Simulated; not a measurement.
## Si2W: the effect of functional

Crystal: Si2W.

```
W Si
1.0
    -1.59612    1.59612    3.88867
     1.59612   -1.59612    3.88867
     1.59612    1.59612   -3.88867
W Si
1 2
Direct
  0.00000 0.00000 0.00000
  0.66530 0.66530 0.00000
  0.33470 0.33470 0.00000
```

The cell isn't the ideal one: volume scaled by 0.98.

Alike in all runs:

- Program: an electronic-structure code
- Task: single point
- Potentials or basis: all-electron LAPW, scalar-relativistic
- Cutoff: 222 eV (chosen from the basis error)
- Basis error allowed: 0.002 eV/atom
- k mesh: 12 × 12 × 12
- Occupations: fermi-dirac, width 0.05 eV
- Spin: no spin polarisation

```csv
functional,pressure (GPa)
LDA,?
PBEsol,2.8
r2SCAN,3.6
```

What does the run with functional LDA give?

Pressure -1.2 GPa.

Cost: 3 timed runs behind this (inputs of 3 atoms) needed 7.5 to 8.3 s of wall time each, on 2 threads of AMD EPYC 9R45 (Zen 5). The hosts were shared, and the program was a development build.
